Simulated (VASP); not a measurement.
## Input and output of a VASP PBE single-point calculation on AgRhO₂ (database structure)

INCAR

```
ENCUT = 520
LCHARG = .FALSE.
NBANDS = 27
NSW = 0
LREAL = .FALSE.
LASPH = .TRUE.
SIGMA = 0.02
ISIF = 2
EDIFF = 1E-7
NELM = 120
LWAVE = .FALSE.
GGA = PE
ISMEAR = -1
IBRION = -1
PREC = Accurate
```

KPOINTS

```
KPOINTS created by Atomic Simulation Environment
0
Gamma
10 10 10
0 0 0
```

KPOINTS_OPT

```
special points
11
Reciprocal
0.0000000000 0.0000000000 0.0000000000 1
0.5000000000 0.5000000000 0.5000000000 1
0.8197981162 0.1802018838 0.5000000000 1
0.5000000000 -0.1802018838 0.1802018838 1
0.5000000000 0.0000000000 0.0000000000 1
0.3401009419 -0.3401009419 0.0000000000 1
0.6598990581 0.0000000000 0.3401009419 1
0.5000000000 0.0000000000 0.5000000000 1
0.1000000000 0.4000000000 0.4000000000 1
-0.0104170000 0.3541670000 -0.3697920000 1
0.0963540000 0.4140630000 0.4140620000 1
```

POSCAR

```
Ag Rh O
 1.0000000000000000
     1.5372350612221315    0.8875230764043287    6.2287573216257792
    -1.5372350612221315    0.8875230764043287    6.2287573216257792
     0.0000000000000000   -1.7750461528086574    6.2287573216257792
 Ag  Rh  O
   1   1   2
Cartesian
  0.0000000000000000 -0.0000000000000000 -0.0000000000000000
 -0.0000000000000001 -0.0000000000000000  9.3431359824386657
  0.0000000000000001  0.0000000000000000 16.5825837369454661
  0.0000000000000000  0.0000000000000000  2.1036882279318672
```

VASP ran with the recommended PBE PAW datasets (38 valence electrons in the cell).

Command

```
mpirun -np 1 vasp_std
```

OSZICAR

```
N       E                     dE             d eps       ncg     rms          rms(c)
DAV:   1     0.349508046488E+03    0.34951E+03   -0.22054E+04  6344   0.145E+03
DAV:   2    -0.925702400770E+01   -0.35877E+03   -0.34616E+03  6870   0.404E+02
DAV:   3    -0.255301331865E+02   -0.16273E+02   -0.16109E+02  7177   0.911E+01
DAV:   4    -0.256645562292E+02   -0.13442E+00   -0.13435E+00  6891   0.868E+00
DAV:   5    -0.256658293824E+02   -0.12732E-02   -0.12731E-02  6862   0.860E-01    0.252E+01
DAV:   6    -0.228391815699E+02    0.28266E+01   -0.14150E+01  6968   0.367E+01    0.130E+01
DAV:   7    -0.222313166612E+02    0.60786E+00   -0.39095E+00  6802   0.238E+01    0.983E+00
DAV:   8    -0.221493104454E+02    0.82006E-01   -0.66383E-01  6579   0.774E+00    0.228E+00
DAV:   9    -0.221375303778E+02    0.11780E-01   -0.54058E-02  7250   0.289E+00    0.349E-01
DAV:  10    -0.221377594706E+02   -0.22909E-03   -0.75678E-03  6683   0.580E-01    0.247E-01
DAV:  11    -0.221378209334E+02   -0.61463E-04   -0.69472E-04  6982   0.245E-01    0.710E-02
DAV:  12    -0.221377875410E+02    0.33392E-04   -0.74118E-05  6986   0.116E-01    0.226E-02
DAV:  13    -0.221377875290E+02    0.11993E-07   -0.15280E-05  6771   0.311E-02    0.113E-02
DAV:  14    -0.221377868955E+02    0.63348E-06   -0.26237E-06  7049   0.146E-02    0.286E-03
DAV:  15    -0.221377868051E+02    0.90400E-07   -0.44822E-07  6841   0.564E-03
   1 F= -.22137787E+02 E0= -.22137787E+02  d E =-.472106E-07
       N       E                     dE             ncg
DAV:   1     0.752723296356E+04   -0.12394E+05      594
DAV:   2     0.368470805611E+04   -0.38425E+04      672
DAV:   3     0.352254366755E+04   -0.16216E+03      660
DAV:   4     0.352102307869E+04   -0.15206E+01      668
DAV:   5     0.352100438056E+04   -0.18698E-01      651
DAV:   6     0.352100386809E+04   -0.51247E-03      761
DAV:   7     0.352100385542E+04   -0.12667E-04      665
DAV:   8     0.352100385494E+04   -0.48618E-06      625
DAV:   9     0.352100385492E+04   -0.16833E-07      375
```

From OUTCAR

```
k-points           NKPTS =    116   k-points in BZ     NKDIM =    116   number of bands    NBANDS=     27

   NELECT =      38.0000    total number of electrons

   dimension x,y,z NGX =    48 NGY =   48 NGZ =   48
   dimension x,y,z NGXF=    96 NGYF=   96 NGZF=   96

  energy-cutoff  :      520.00
  volume of cell :       50.99
      direct lattice vectors                 reciprocal lattice vectors
     1.537235061  0.887523076  6.228757322     0.325259300  0.187788544  0.053515222
    -1.537235061  0.887523076  6.228757322    -0.325259300  0.187788544  0.053515222
     0.000000000 -1.775046153  6.228757322     0.000000000 -0.375577089  0.053515222

 k-points in reciprocal lattice and weights: KPOINTS created by Atomic Simulation Env
   0.00000000  0.00000000  0.00000000       0.001
   0.10000000 -0.00000000  0.00000000       0.006
   0.20000000 -0.00000000  0.00000000       0.006
   0.30000000  0.00000000 -0.00000000       0.006
   0.40000000 -0.00000000  0.00000000       0.006
   0.50000000  0.00000000 -0.00000000       0.003
   0.10000000  0.10000000  0.00000000       0.006
   0.20000000  0.10000000  0.00000000       0.012
   ...

 E-fermi :   6.9153

 k-point     1 :       0.0000    0.0000    0.0000
  band No.  band energies     occupation
      1     -39.8744      2.00000
      2     -39.8744      2.00000
      3     -39.7864      2.00000
      4     -13.2668      2.00000
      5     -11.8483      2.00000
      6      -1.2860      2.00000
      7       0.0036      2.00000
      8       0.0036      2.00000
      9       1.4785      2.00000
     10       2.6395      2.00000
     11       2.6395      2.00000
     12       2.7471      2.00000
     13       3.3688      2.00000
     14       3.3688      2.00000
     15       3.7449      2.00000
     16       3.7449      2.00000
     17       5.0119      2.00000
     18       5.0119      2.00000
     19       5.6561      2.00000
     20       8.0569      0.00000
     21       9.6135      0.00000
     22       9.6135      0.00000
     23      12.3493      0.00000
     24      14.2571      0.00000
     25      17.7303      0.00000
     26      22.5480      0.00000
     27      23.4126      0.00000

 k-point     2 :       0.1000   -0.0000    0.0000
  band No.  band energies     occupation
      1     -39.8911      2.00000
      2     -39.8782      2.00000
      3     -39.7836      2.00000
      4     -13.1738      2.00000
      5     -11.8867      2.00000
      6      -1.1580      2.00000
      7      -0.0788      2.00000
      8       0.0951      2.00000
      9       1.6230      2.00000
     10       2.5777      2.00000
     11       2.7346      2.00000
     12       2.8774      2.00000
     13       3.2344      2.00000
     14       3.2514      2.00000
     15       3.3062      2.00000
     16       3.5291      2.00000
     17       5.2394      2.00000
     18       5.3573      2.00000
     19       5.7136      2.00000
     20       8.1914      0.00000
     21       9.2944      0.00000
     22       9.5412      0.00000
     23      12.7881      0.00000
     24      14.5166      0.00000
     25      18.1612      0.00000
     26      21.6621      0.00000
     27      22.4262      0.00000

 k-point     3 :       0.2000   -0.0000    0.0000
  band No.  band energies     occupation
      1     -39.9346      2.00000
      2     -39.8880      2.00000
      3     -39.7762      2.00000
      4     -12.9262      2.00000
      5     -11.9852      2.00000
      6      -0.8164      2.00000
      7      -0.1869      2.00000
      8       0.3282      2.00000
      9       1.7119      2.00000
     10       2.1593      2.00000
     11       2.6767      2.00000
     12       2.7410      2.00000
     13       3.0256      2.00000
     14       3.0396      2.00000
     15       3.4886      2.00000
     16       3.5048      2.00000
     17       5.4608      2.00000
     18       5.8583      2.00000
     19       5.8953      2.00000
     20       8.3409      0.00000
     21       8.8582      0.00000
     22       9.3902      0.00000
     23      13.7186      0.00000
     24      15.2194      0.00000
     25      18.9563      0.00000
     26      19.4151      0.00000
     27      20.7912      0.00000

 k-point     4 :       0.3000    0.0000   -0.0000
  band No.  band energies     occupation
      1     -39.9879      2.00000
      2     -39.9003      2.00000
      3     -39.7671      2.00000
      4     -12.6188      2.00000
      5     -12.0932      2.00000
      6      -0.4260      2.00000
      7      -0.1656      2.00000
      8       0.5837      2.00000
      9       1.0087      2.00000
     10       1.9562      2.00000
     11       2.3517      2.00000
     12       2.4255      2.00000
     13       3.3416      2.00000
     14       3.3845      2.00000
     15       3.6233      2.00000
     16       3.8841      2.00000
     17       5.5417      2.00000
     18       6.0945      2.00000
     19       6.1607      2.00000
     20       8.3120      0.00000
     21       8.8242      0.00000
     22       9.3056      0.00000
     23      14.7883      0.00000
     24      15.4564      0.00000
     25      17.0243      0.00000
     26      19.3352      0.00000
     27      20.7395      0.00000

 k-point     5 :       0.4000   -0.0000    0.0000
  band No.  band energies     occupation
      1     -40.0308      2.00000
      2     -39.9101      2.00000
      3     -39.7596      2.00000
      4     -12.4166      2.00000
      5     -12.1195      2.00000
      6      -0.4569      2.00000
      7       0.0719      2.00000
      8       0.7332      2.00000
      9       0.8191      2.00000
     10       1.7680      2.00000
     11       1.9017      2.00000
     12       2.1473      2.00000
     13       3.5769      2.00000
     14       3.7028      2.00000
     15       3.8337      2.00000
     16       4.5840      2.00000
     17       5.5319      2.00000
     18       6.0156      2.00000
     19       6.2758      2.00000
     20       8.5550      0.00000
     21       9.0019      0.00000
     22       9.3373      0.00000
     23      13.4125      0.00000
     24      15.9226      0.00000
     25      17.5101      0.00000
     26      18.2397      0.00000
     27      19.6887      0.00000

 k-point     6 :       0.5000    0.0000   -0.0000
  band No.  band energies     occupation
      1     -40.0471      2.00000
      2     -39.9139      2.00000
      3     -39.7568      2.00000
      4     -12.3862      2.00000
      5     -12.0787      2.00000
      6      -0.5980      2.00000
      7       0.2068      2.00000
      8       0.7694      2.00000
      9       1.1418      2.00000
     10       1.3380      2.00000
     11       1.7661      2.00000
     12       2.0957      2.00000
     13       3.5932      2.00000
     14       3.8313      2.00000
     15       3.9651      2.00000
     16       5.0984      2.00000
     17       5.4452      2.00000
     18       5.9079      2.00000
     19       6.2119      2.00000
     20       8.7527      0.00000
     21       9.2987      0.00000
     22       9.3727      0.00000
     23      12.2517      0.00000
     24      16.7448      0.00000
     25      17.4881      0.00000
     26      17.8152      0.00000
     27      19.3260      0.00000

 k-point     7 :       0.1000    0.1000    0.0000
  band No.  band energies     occupation
      1     -39.8911      2.00000
      2     -39.8782      2.00000
      3     -39.7836      2.00000
      4     -13.1714      2.00000
      5     -11.8905      2.00000
      6      -1.1437      2.00000
      7      -0.0690      2.00000
      8       0.0925      2.00000
      9       1.6224      2.00000
     10       2.5771      2.00000
     11       2.7347      2.00000
     12       2.8811      2.00000
     13       3.0138      2.00000
     14       3.2746      2.00000
     15       3.4546      2.00000
     16       3.5208      2.00000
     17       5.2599      2.00000
     18       5.3373      2.00000
     19       5.7630      2.00000
     20       8.1776      0.00000
     21       9.3065      0.00000
     22       9.5509      0.00000
     23      12.7198      0.00000
     24      14.5663      0.00000
     25      18.1554      0.00000
     26      21.5959      0.00000
     27      22.4478      0.00000

 ...

  Total        1.3725722      1.3725722      1.5862840      0.0000000      0.0000000      0.0000000
  in kB       43.1293766     43.1293766     49.8446946      0.0000000      0.0000000      0.0000000
  external PRESSURE =      45.3678159 kB  Pullay stress =       0.0000000 kB

 POSITION                                       TOTAL-FORCE (eV/Angst)
 -----------------------------------------------------------------------------------
      0.00000      0.00000      0.00000         0.000000     -0.000000      0.000000
      0.00000      0.00000      9.34314         0.000000      0.000000      0.000000
      0.00000      0.00000     16.58258         0.000000      0.000000     -0.001972
      0.00000      0.00000      2.10369         0.000000     -0.000000      0.001972
 -----------------------------------------------------------------------------------
    total drift:                               -0.000000     -0.000000      0.000000

  FREE ENERGIE OF THE ION-ELECTRON SYSTEM (eV)
  ---------------------------------------------------
  free  energy   TOTEN  =       -22.1377868051 eV

  energy  without entropy=      -22.1377867579  energy(sigma->0) =      -22.13778678
```

```json
{
 "gap between bands v and c": "0.47 eV",
 "least direct gap": "0.71 eV",
 "pressure": "4.5 GPa"
}
```

Band v is the last that the valence electrons fill when counted band by band, and c is the next.

The run took about 8.2 min on one core of a shared host (Intel Xeon Platinum 8488C) and held 0.47 GiB at most.
